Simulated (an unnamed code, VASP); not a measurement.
## Two plane-wave programs on BaH2

Contents of POSCAR:

```
BaH2
1.0
    6.8427980200      0.0000000000      0.0000000000
    0.0000000000      4.1782928000      0.0000000000
    0.0000000000      0.0000000000      7.8907574300
Ba H
4 8
Direct
    0.7605195900      0.2500000000      0.3871137100
    0.2394804100      0.7500000000      0.6128862900
    0.2605195900      0.2500000000      0.1128862900
    0.7394804100      0.7500000000      0.8871137100
    0.5281610900      0.2500000000      0.6808227800
    0.4718389100      0.7500000000      0.3191772200
    0.0281610900      0.2500000000      0.8191772200
    0.9718389100      0.7500000000      0.1808227800
    0.3549160500      0.7500000000      0.9284304700
    0.6450839500      0.2500000000      0.0715695300
    0.8549160500      0.7500000000      0.5715695300
    0.1450839500      0.2500000000      0.4284304700
```

The input INCAR.step1:

```
PREC = Accurate ; ENCUT = 520
ISMEAR = -1 ; SIGMA = 0.02
LREAL = F ; LASPH = T
NELM = 80 ; NBANDS = 36
GGA = PE ; ALGO = Normal
EDIFF = 1E-4 ; LWAVE = T
LCHARG = F
```

File INCAR.step2:

```
PREC = Accurate ; ENCUT = 520
EDIFF = 1E-8 ; ISMEAR = -1
SIGMA = 0.02 ; LREAL = F
LASPH = T ; NELM = 80
ALGO = Normal ; ISIF = 2
LWAVE = F ; LCHARG = F
METAGGA = R2SCAN ; LMIXTAU = T
LEFG = T ; NBANDS = 36
ISTART = 1
```

Contents of KPOINTS:

```
Automatic mesh
0
Gamma
  3 5 3
```

Input for the unnamed code:

```yaml
crystal:
  lattice:
    - [6.84279802, 0.0, 0.0]
    - [0.0, 4.1782928, 0.0]
    - [0.0, 0.0, 7.89075743]
  atoms:
    - { symbol: Ba, position: [0.76051959, 0.25, 0.38711371] }
    - { symbol: Ba, position: [0.23948041, 0.75, 0.61288629] }
    - { symbol: Ba, position: [0.26051959, 0.25, 0.11288629] }
    - { symbol: Ba, position: [0.73948041, 0.75, 0.88711371] }
    - { symbol: H, position: [0.52816109, 0.25, 0.68082278] }
    - { symbol: H, position: [0.47183891, 0.75, 0.31917722] }
    - { symbol: H, position: [0.02816109, 0.25, 0.81917722] }
    - { symbol: H, position: [0.97183891, 0.75, 0.18082278] }
    - { symbol: H, position: [0.35491605, 0.75, 0.92843047] }
    - { symbol: H, position: [0.64508395, 0.25, 0.07156953] }
    - { symbol: H, position: [0.85491605, 0.75, 0.57156953] }
    - { symbol: H, position: [0.14508395, 0.25, 0.42843047] }
kpoints:
  mp_grid: { grid: [3, 5, 3] }
scf:
  occupations: { method: fermi_dirac, width: 0.02 }
hamiltonian:
  xc: r2scan
  pseudopotentials: { kind: paw }
output:
  forces: true
  stress: true
  populations: true
  efg:
    quadrupole_moments_barn: { Ba: 0.236, H: 0.00285783 }
    contact_densities: true
  write_density: true
  write_potential: true
  elf: true
  volumetric_format: npy
```

Alike in both runs: task electric field gradients; functional r2SCAN; k mesh 3 × 5 × 3; occupations fermi-dirac, width 0.02 eV; no spin polarisation.

|  | VASP | unnamed code |
| --- | --- | --- |
| version | VASP 6.6.1 | unnamed code |
| potentials or method | VASP PAW PBE potentials, release 64 (Ba_sv, H) | plane-wave PAW, scalar-relativistic |
| plane-wave cutoff (eV) | 520 | 500 |
| valence electrons in the cell | 48 | 48 |

```csv
,VASP,unnamed code,unnamed code less VASP
gap on the k mesh at the Fermi level (eV),3.35,3.38,+0.029
pressure (GPa),-0.1,-0.5,-0.40
largest component of the traceless stress (GPa),0.09,0.09,-0.002
rms of the force components (eV/Å),0.006,0.009,+0.0027
Vzz of the field gradient on the site that differs most (V/Å²),54.3,52.4,-1.89
```

Atom by atom the forces differ by 0.005 eV/Å (rms over components). The unnamed code warned: «gradients_without_spin_orbit».

Caveats: the PAW data sets were made with another functional, which shifts forces and pressure a little (VASP); spin-orbit coupling is left out, which moves the levels of the heavy elements; an odd mesh through Γ misses points on the zone boundary, where band edges often lie. r2SCAN opens gaps a little over a GGA but as a rule still falls short of measured ones.

Time and hardware:

|  | unnamed code | VASP |
| --- | --- | --- |
| wall time | 39 s | not given |
| run on | 1 thread | 1 core |
| processor | not recorded | Intel Xeon Platinum 8488C (Sapphire Rapids) |
| launch command | `dft run input.yaml --threads 1 --pin off --max-ram 2560MiB --backend cpu --events-out ev --progress --plain --runs-dir out` | `mpirun -np 1 vasp_std > vasp.out` |

Each run was timed once on a host shared with other jobs, which can slow it. A time includes anything else that the run computed. The unnamed code was a development build. These times show the scale of the cost.
